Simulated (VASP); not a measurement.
# Li3BrO (Pm-3m) in VASP: further runs

One crystal, Li3BrO, is run at these levels: r2SCAN; tasks: single point, relaxation of cell and atoms.

All numbers are computed with VASP 6.6.1; they aren't measurements. Logs are shortened: lines on timing, memory, paths and dates and some standing lists are left out, and cuts for length are marked.

### Step 1. The structure

It takes space group Pm-3m (No. 221, cubic). Conventional cell: a = 3.953 Å, b = 3.953 Å, c = 3.953 Å, α = 90.00°, β = 90.00°, γ = 90.00°. Li (site symmetry 4/mmm) has 2 O at 1.98 Å as nearest neighbours. Br (site symmetry m-3m) has 12 Li at 2.80 Å as nearest neighbours. Around O (site symmetry m-3m) lie 6 Li at 1.98 Å.

### Step 2. Single point, r2SCAN

File POSCAR:

```
Li3BrO
1.0
    3.9528441388      0.0000000000      0.0000000000
    0.0000000000      3.9528441388      0.0000000000
    0.0000000000      0.0000000000      3.9528441388
Li Br O
3 1 1
Direct
    0.5000000000      0.0000000000      0.0000000000
    0.0000000000      0.5000000000      0.0000000000
    0.0000000000      0.0000000000      0.5000000000
    0.5000000000      0.5000000000      0.5000000000
    0.0000000000      0.0000000000      0.0000000000
```

File INCAR.step1:

```
PREC     = Accurate       # precision mode
ENCUT    = 520            # plane-wave cutoff, eV
ISMEAR   = 0              # smearing method
SIGMA    = 0.02           # smearing width, eV
LREAL    = F              # projectors in reciprocal space
LASPH    = T              # aspherical terms in the spheres
NELM     = 100            # most SCF steps
NBANDS   = 19             # bands
GGA      = PE             # functional
ALGO     = Normal         # electronic algorithm
EDIFF    = 1E-4           # SCF threshold, eV
LWAVE    = T              # write WAVECAR
LCHARG   = F              # write CHGCAR
```

File INCAR.step2:

```
PREC     = Accurate       # precision mode
ENCUT    = 520            # plane-wave cutoff, eV
EDIFF    = 1E-6           # SCF threshold, eV
ISMEAR   = 0              # smearing method
SIGMA    = 0.02           # smearing width, eV
LREAL    = F              # projectors in reciprocal space
LASPH    = T              # aspherical terms in the spheres
NELM     = 100            # most SCF steps
ALGO     = Normal         # electronic algorithm
ISIF     = 2              # what is computed and relaxed
LWAVE    = F              # write WAVECAR
LCHARG   = T              # write CHGCAR
METAGGA  = R2SCAN         # meta-GGA
LMIXTAU  = T            
LELF     = T              # ELF
LVHAR    = T            
NBANDS   = 19             # bands
ISTART   = 1
```

File KPOINTS:

```
Automatic mesh
0
Gamma
  6 6 6
```

Potentials or basis: VASP PAW PBE potentials, release 64 (Li_sv, Br, O).

Command:

```console
cat potpaw_PBE.64/Li_sv/POTCAR potpaw_PBE.64/Br/POTCAR potpaw_PBE.64/O/POTCAR > POTCAR
cp INCAR.step1 INCAR
mpirun -np 1 vasp_std > vasp.out
cp INCAR.step2 INCAR
mpirun -np 1 vasp_std > vasp.out
```

OUTCAR:

```text
PREC = Accurate
   ENCUT = 520
   EDIFF = 1E-6
   ISMEAR = 0
   LREAL = F
   LASPH = T
   NELM = 100
   ISIF = 2
   METAGGA = R2SCAN
   ISTART = 1

 ion  position               nearest neighbor table
   1  0.500  0.000  0.000-   5 1.98   5 1.98
   2  0.000  0.500  0.000-   5 1.98   5 1.98
   3  0.000  0.000  0.500-   5 1.98   5 1.98
   4  0.500  0.500  0.500-
   5  0.000  0.000  0.000-   1 1.98   2 1.98   3 1.98   3 1.98   2 1.98   1 1.98

  LATTYP: Found a simple cubic cell.
 ALAT       =     3.9528441388

  Lattice vectors:

 A1 = (   3.9528441388,   0.0000000000,   0.0000000000)
 A2 = (   0.0000000000,   3.9528441388,   0.0000000000)
 A3 = (   0.0000000000,   0.0000000000,   3.9528441388)

Analysis of symmetry for initial positions (statically):
=====================================================================
 Subroutine PRICEL returns:
 Original cell was already a primitive cell.

 Routine SETGRP: Setting up the symmetry group for a
 simple cubic supercell.

 Subroutine GETGRP returns: Found 48 space group operations
 (whereof 48 operations were pure point group operations)
 out of a pool of 48 trial point group operations.

The static configuration has the point symmetry O_h .

Analysis of symmetry for dynamics (positions and initial velocities):
=====================================================================
 Subroutine PRICEL returns:
 Original cell was already a primitive cell.

 Routine SETGRP: Setting up the symmetry group for a
 simple cubic supercell.

 Subroutine GETGRP returns: Found 48 space group operations
 (whereof 48 operations were pure point group operations)
 out of a pool of 48 trial point group operations.

The dynamic configuration has the point symmetry O_h .

 Subroutine INISYM returns: Found 48 space group operations
 (whereof 48 operations are pure point group operations),
 and found     1 'primitive' translations

----------------------------------------------------------------------------------------

                                     Primitive cell

  volume of cell :      61.7631

  direct lattice vectors                    reciprocal lattice vectors
     3.952844139  0.000000000  0.000000000     0.252982401  0.000000000  0.000000000
     0.000000000  3.952844139  0.000000000     0.000000000  0.252982401  0.000000000
     0.000000000  0.000000000  3.952844139     0.000000000  0.000000000  0.252982401

  length of vectors
     3.952844139  3.952844139  3.952844139     0.252982401  0.252982401  0.252982401

  position of ions in fractional coordinates (direct lattice)
     0.500000000  0.000000000  0.000000000
     0.000000000  0.500000000  0.000000000
     0.000000000  0.000000000  0.500000000
     0.500000000  0.500000000  0.500000000
     0.000000000  0.000000000  0.000000000

  ion indices of the primitive-cell ions
   primitive index   ion index
                 1           1
                 2           2
                 3           3
                 4           4
                 5           5

----------------------------------------------------------------------------------------

 KPOINTS: Automatic mesh

Automatic generation of k-mesh.
 Grid dimensions read from file:
 generate k-points for:    6    6    6

 Generating k-lattice:

  Cartesian coordinates                     Fractional coordinates (reciprocal lattice)
     0.042163733  0.000000000  0.000000000     0.166666667  0.000000000  0.000000000
     0.000000000  0.042163733  0.000000000     0.000000000  0.166666667  0.000000000
     0.000000000  0.000000000  0.042163733     0.000000000  0.000000000  0.166666667

  Length of vectors
     0.042163733  0.042163733  0.042163733

  Shift w.r.t. Gamma in fractional coordinates (k-lattice)
     0.000000000  0.000000000  0.000000000

 Subroutine IBZKPT returns following result:
 ===========================================

 Found     20 irreducible k-points:

 Following reciprocal coordinates:
            Coordinates               Weight
  0.000000  0.000000  0.000000      1.000000
[... 42 lines left out ...]
  free energy    TOTEN  =       -35.79452660 eV

  energy without entropy =      -35.79452660  energy(sigma->0) =      -35.79452660

 E-fermi :   2.0098     XC(G=0):  -9.7396

 val. band max:        1.7889544183   @ k =   0.5000   0.5000   0.0000
 cond. band min:       6.8813192883   @ k =   0.5000   0.5000   0.0000
 fundamental gap:      5.0923648700
 Fermi energy:         2.0098258007

 k-point     1 :       0.0000    0.0000    0.0000
  band No.  band energies     occupation
      1     -43.4837      2.00000
      2     -43.4283      2.00000
      3     -43.4283      2.00000
      4     -14.3060      2.00000
      5     -13.2460      2.00000
      6      -1.3253      2.00000
[... 11 lines left out ...]
     18      14.4750      0.00000
     19      14.4750      0.00000

 k-point     2 :       0.1667    0.0000    0.0000
  band No.  band energies     occupation
      1     -43.4802      2.00000
      2     -43.4312      2.00000
      3     -43.4280      2.00000
      4     -14.2647      2.00000
      5     -13.2872      2.00000
      6      -1.4891      2.00000
[... 11 lines left out ...]
     18      14.2723      0.00000
     19      14.2723      0.00000

 k-point     3 :       0.3333    0.0000    0.0000
  band No.  band energies     occupation
      1     -43.4715      2.00000
      2     -43.4393      2.00000
      3     -43.4278      2.00000
      4     -14.1725      2.00000
      5     -13.3791      2.00000
      6      -1.8458      2.00000
[... 11 lines left out ...]
     18      13.7346      0.00000
     19      13.8615      0.00000

 k-point     4 :       0.5000    0.0000    0.0000
  band No.  band energies     occupation
      1     -43.4647      2.00000
      2     -43.4457      2.00000
      3     -43.4277      2.00000
      4     -14.1185      2.00000
      5     -13.4323      2.00000
      6      -2.0295      2.00000
[... 319 lines left out ...]
     18      14.9418      0.00000
     19      16.7563      0.00000

 k-point    19 :       0.5000    0.5000    0.3333
  band No.  band energies     occupation
      1     -43.4453      2.00000
      2     -43.4451      2.00000
      3     -43.4451      2.00000
      4     -14.2214      2.00000
      5     -13.1412      2.00000
      6      -2.1964      2.00000
[... 11 lines left out ...]
     18      14.0094      0.00000
     19      17.2580      0.00000

 k-point    20 :       0.5000    0.5000    0.5000
  band No.  band energies     occupation
      1     -43.4450      2.00000
      2     -43.4450      2.00000
      3     -43.4450      2.00000
      4     -14.2370      2.00000
      5     -13.0953      2.00000
      6      -2.0865      2.00000
[... 11 lines left out ...]
     18      12.8101      0.00000
     19      17.7527      0.00000

------------------------ aborting loop because EDIFF is reached ----------------------------------------

  FORCE on cell =-STRESS in cart. coord.  units (eV):
  Direction    XX          YY          ZZ          XY          YZ          ZX
  --------------------------------------------------------------------------------------
  -------------------------------------------------------------------------------------
  Total       -0.1393772     -0.1393772     -0.1393772     -0.0000000      0.0000000      0.0000000
  in kB       -3.6155398     -3.6155398     -3.6155398     -0.0000000      0.0000000      0.0000000
  external PRESSURE =      -3.6155398 kB  Pullay stress =       0.0000000 kB

 VOLUME and BASIS-vectors are now :
 -----------------------------------------------------------------------------
  energy-cutoff  :      520.00
  volume of cell :       61.76
      direct lattice vectors                 reciprocal lattice vectors
     3.952844139  0.000000000  0.000000000     0.252982401  0.000000000  0.000000000
     0.000000000  3.952844139  0.000000000     0.000000000  0.252982401  0.000000000
     0.000000000  0.000000000  3.952844139     0.000000000  0.000000000  0.252982401

 POSITION                                       TOTAL-FORCE (eV/Angst)
 -----------------------------------------------------------------------------------
      1.97642      0.00000      0.00000         0.000000      0.000000      0.000000
      0.00000      1.97642      0.00000         0.000000      0.000000      0.000000
      0.00000      0.00000      1.97642         0.000000      0.000000      0.000000
      1.97642      1.97642      1.97642         0.000000      0.000000      0.000000
      0.00000      0.00000      0.00000         0.000000      0.000000      0.000000
 -----------------------------------------------------------------------------------
    total drift:                                0.000000     -0.000000      0.000000

  FREE ENERGIE OF THE ION-ELECTRON SYSTEM (eV)
  ---------------------------------------------------
  free  energy   TOTEN  =       -35.7945266044 eV

  energy  without entropy=      -35.7945266044  energy(sigma->0) =      -35.79452660
```

It took 68 s on 1 thread of Intel Xeon Platinum 8488C (Sapphire Rapids), shared host; peak memory 0.18 GiB.

Results:

```yaml
Free_energy: -35.7945 eV
Band_gap_on_the_k_mesh: 5.09 eV, direct
```

Caveat: the cutoff is under 1.25 times the usual one of these potentials, so pressure, stress and relaxed cells hold a basis-set (Pulay) error; the PAW data sets were made with another functional, which shifts forces and pressure a little.

### Step 3. Single point, r2SCAN

POSCAR is that of step 2.

File INCAR.step1:

```
SYSTEM = Li3BrO
PREC = Accurate
ENCUT = 520
ISMEAR = 0
SIGMA = 0.02
LREAL = .FALSE.
LASPH = .TRUE.
NELM = 100
NBANDS = 19
GGA = PE
ALGO = Normal
EDIFF = 1E-4
LWAVE = .TRUE.
LCHARG = .FALSE.
```

File INCAR.step2:

```
SYSTEM = Li3BrO
PREC = Accurate
ENCUT = 520
EDIFF = 1E-7
ISMEAR = 0
SIGMA = 0.02
LREAL = .FALSE.
LASPH = .TRUE.
NELM = 100
ALGO = Normal
ISIF = 2
LWAVE = .FALSE.
LCHARG = .FALSE.
METAGGA = R2SCAN
LMIXTAU = .TRUE.
NBANDS = 19
ISTART = 1
```

File KPOINTS:

```
Automatic mesh
0
G
  6 6 6
  0 0 0
```

Potentials or basis: VASP PAW PBE potentials, release 64 (Li_sv, Br, O).

Command:

```console
cat potpaw_PBE.64/Li_sv/POTCAR potpaw_PBE.64/Br/POTCAR potpaw_PBE.64/O/POTCAR > POTCAR
cp INCAR.step1 INCAR
mpirun -np 1 vasp_std > vasp.out
cp INCAR.step2 INCAR
mpirun -np 1 vasp_std > vasp.out
```

Wall time 77 s (1 thread of Intel Xeon Platinum 8488C (Sapphire Rapids), shared host); peak memory 0.18 GiB.

It converged, with:

```yaml
Free_energy: -35.7945 eV
Band_gap_on_the_k_mesh: 5.09 eV, direct
```

Levels at points of the mesh, in eV from the valence-band top:
```csv
k point,band 8,band 9,band 10,band 11,band 12,band 13,band 14,band 15
"(0.00, 0.00, 0.00)",-3.11,-0.45,-0.45,-0.45,5.48,6.78,6.78,12.27
"(0.50, 0.00, 0.00)",-2.35,-1.21,-1.21,-1.00,6.28,6.92,8.98,8.98
"(0.50, 0.50, 0.00)",-2.07,-1.01,0.00,0.00,5.09,6.74,7.92,7.92
"(0.50, 0.50, 0.50)",-3.88,-0.85,-0.85,-0.85,8.80,8.80,8.80,10.31
```

Caveat: the cutoff is under 1.25 times the usual one of these potentials, so pressure, stress and relaxed cells hold a basis-set (Pulay) error; the PAW data sets were made with another functional, which shifts forces and pressure a little. A k mesh can miss the band edges.

### Step 4. Relaxation of cell and atoms, r2SCAN

This run uses another cell than the first one, of 13.35 Å³/atom, 1.080 times its volume.

Edit POSCAR of step 3 so:

```diff
@@ -2,5 +2,5 @@
 1.0
-    3.9528441388      0.0000000000      0.0000000000
-    0.0000000000      3.9528441388      0.0000000000
-    0.0000000000      0.0000000000      3.9528441388
+    4.0560000000      0.0000000000      0.0000000000
+    0.0000000000      4.0560000000      0.0000000000
+    0.0000000000      0.0000000000      4.0560000000
 Li Br O
```

File INCAR.step1:

```
  PREC = Accurate
  ENCUT = 600
  ISMEAR = 0
  SIGMA = 0.02
  LREAL = F
  LASPH = T
  NELM = 100
  GGA = PE
  ALGO = Normal
  EDIFF = 1E-4
  LWAVE = T
  LCHARG = F
```

File INCAR.step2:

```
  PREC = Accurate
  ENCUT = 600
  EDIFF = 1E-6
  ISMEAR = 0
  SIGMA = 0.02
  LREAL = F
  LASPH = T
  NELM = 100
  ALGO = Normal
  ISIF = 3
  LWAVE = F
  LCHARG = F
  METAGGA = R2SCAN
  LMIXTAU = T
  IBRION = 2
  NSW = 100
  EDIFFG = -0.005
  ISTART = 1
```

File KPOINTS:

```
regular mesh
0
Gamma
  6 6 6
```

Command:

```console
cat potpaw_PBE.64/Li_sv/POTCAR potpaw_PBE.64/Br/POTCAR potpaw_PBE.64/O/POTCAR > POTCAR
cp INCAR.step1 INCAR
mpirun -np 1 vasp_std > vasp.out
cp INCAR.step2 INCAR
mpirun -np 1 vasp_std > vasp.out
```

Wall time 2.1 min (1 thread of Intel Xeon Platinum 8488C (Sapphire Rapids), shared host); peak memory 0.2 GiB.

It converged, with:

```
Free energy                            : -35.8099 eV
Relaxed volume                         : 12.31 Å³/atom
Relaxed cell                           : a = 3.949 Å, b = 3.949 Å, c = 3.949 Å, α = 90.00°, β = 90.00°, γ = 90.00°
Space group after relaxing (to 0.05 Å) : Pm-3m (No. 221)
Energy gained by relaxing              : 13.1 meV/atom
Ionic steps                            : 4
Pressure after relaxing                : 0.0 GPa
Band gap on the k mesh                 : 5.10 eV, direct
```

Step by step:
| step | energy change (eV) | largest force (eV/Å) | pressure (GPa) | volume (Å³) |
| --- | --- | --- | --- | --- |
| 1 | 0.0000 | 0.0000 | -3.74 | 66.73 |
| 2 | -0.0530 | 0.0000 | -1.85 | 63.77 |
| 3 | -0.0652 | 0.0000 | -0.25 | 61.85 |
| 4 | -0.0653 | 0.0000 | -0.03 | 61.57 |

Final structure:
```
Li Br O
1.0
     3.94863    0.00000    0.00000
     0.00000    3.94863    0.00000
     0.00000    0.00000    3.94863
Li Br O
3 1 1
Direct
  0.50000 0.00000 0.00000
  0.00000 0.50000 0.00000
  0.00000 0.00000 0.50000
  0.50000 0.50000 0.50000
  0.00000 0.00000 0.00000
```

Levels at points of the mesh, in eV from the valence-band top:
```csv
k point,band 8,band 9,band 10,band 11,band 12,band 13,band 14,band 15
"(0.00, 0.00, 0.00)",-3.12,-0.44,-0.44,-0.44,5.50,6.79,6.79,12.29
"(0.50, 0.00, 0.00)",-2.34,-1.22,-1.22,-1.00,6.28,6.94,8.99,8.99
"(0.50, 0.50, 0.00)",-2.06,-1.02,0.00,0.00,5.10,6.75,7.92,7.92
"(0.50, 0.50, 0.50)",-3.88,-0.86,-0.86,-0.86,8.81,8.81,8.81,10.34
```

Caveat: the cutoff is under 1.25 times the usual one of these potentials, so pressure, stress and relaxed cells hold a basis-set (Pulay) error; the PAW data sets were made with another functional, which shifts forces and pressure a little.

### Step 5. Single point, r2SCAN

This run uses another cell than the first one, of 12.72 Å³/atom, 1.030 times its volume.

Edit POSCAR of step 4 so:

```diff
@@ -2,5 +2,5 @@
 1.0
-    4.0560000000      0.0000000000      0.0000000000
-    0.0000000000      4.0560000000      0.0000000000
-    0.0000000000      0.0000000000      4.0560000000
+    3.9919837549      0.0000000000      0.0000000000
+    0.0000000000      3.9919837549      0.0000000000
+    0.0000000000      0.0000000000      3.9919837549
 Li Br O
```

File INCAR.step1:

```
  ALGO = Normal
  EDIFF = 1E-4
  ENCUT = 520
  GGA = PE
  ISMEAR = 0
  LASPH = T
  LCHARG = F
  LREAL = F
  LWAVE = T
  NBANDS = 19
  NELM = 100
  PREC = Accurate
  SIGMA = 0.02
```

File INCAR.step2:

```
  ALGO = Normal
  EDIFF = 1E-6
  ENCUT = 520
  ISIF = 2
  ISMEAR = 0
  ISTART = 1
  LASPH = T
  LCHARG = F
  LMIXTAU = T
  LREAL = F
  LWAVE = F
  METAGGA = R2SCAN
  NBANDS = 19
  NELM = 100
  PREC = Accurate
  SIGMA = 0.02
```

File KPOINTS:

```
k-points
0
Gamma
  6 6 6
```

Command:

```console
cat potpaw_PBE.64/Li_sv/POTCAR potpaw_PBE.64/Br/POTCAR potpaw_PBE.64/O/POTCAR > POTCAR
cp INCAR.step1 INCAR
mpirun -np 1 vasp_std > vasp.out
cp INCAR.step2 INCAR
mpirun -np 1 vasp_std > vasp.out
```

Run time: 61 s. Hardware: 1 thread of Intel Xeon Platinum 8488C (Sapphire Rapids), shared host; peak memory 0.18 GiB.

The run converged. Its results:

* Free energy: -35.7842 eV
* Band gap on the k mesh: 5.05 eV, direct

Levels at points of the mesh, in eV from the valence-band top:
```csv
k point,band 8,band 9,band 10,band 11,band 12,band 13,band 14,band 15
"(0.00, 0.00, 0.00)",-3.04,-0.44,-0.44,-0.44,5.28,6.77,6.77,12.17
"(0.50, 0.00, 0.00)",-2.33,-1.14,-1.14,-0.96,6.28,6.77,8.90,8.90
"(0.50, 0.50, 0.00)",-2.07,-0.95,0.00,0.00,5.05,6.64,7.88,7.88
"(0.50, 0.50, 0.50)",-3.78,-0.81,-0.81,-0.81,8.69,8.69,8.69,10.09
```

Caveat: the cutoff is under 1.25 times the usual one of these potentials, so pressure, stress and relaxed cells hold a basis-set (Pulay) error; the PAW data sets were made with another functional, which shifts forces and pressure a little. A k mesh can miss the band edges.

### Step 6. The runs side by side

```csv
task,cell,cutoff (eV),gap on the mesh (eV)
single point,"Pm-3m, 12.35 Å³/atom",520,5.09
relaxation of cell and atoms,relaxed,600,5.10
single point,"Pm-3m, 12.72 Å³/atom",520,5.05
```

Alike in all rows: level r2SCAN; potentials or basis VASP PAW PBE potentials, release 64 (Li_sv, Br, O); no spin polarisation; k mesh 6 × 6 × 6; smearing gaussian 0.02 eV.

Caveats: the cutoff is under 1.25 times the usual one of these potentials, so pressure, stress and relaxed cells hold a basis-set (Pulay) error; the PAW data sets were made with another functional, which shifts forces and pressure a little.

Total energies depend on the potentials used, so only differences within one code and one set of settings carry meaning.
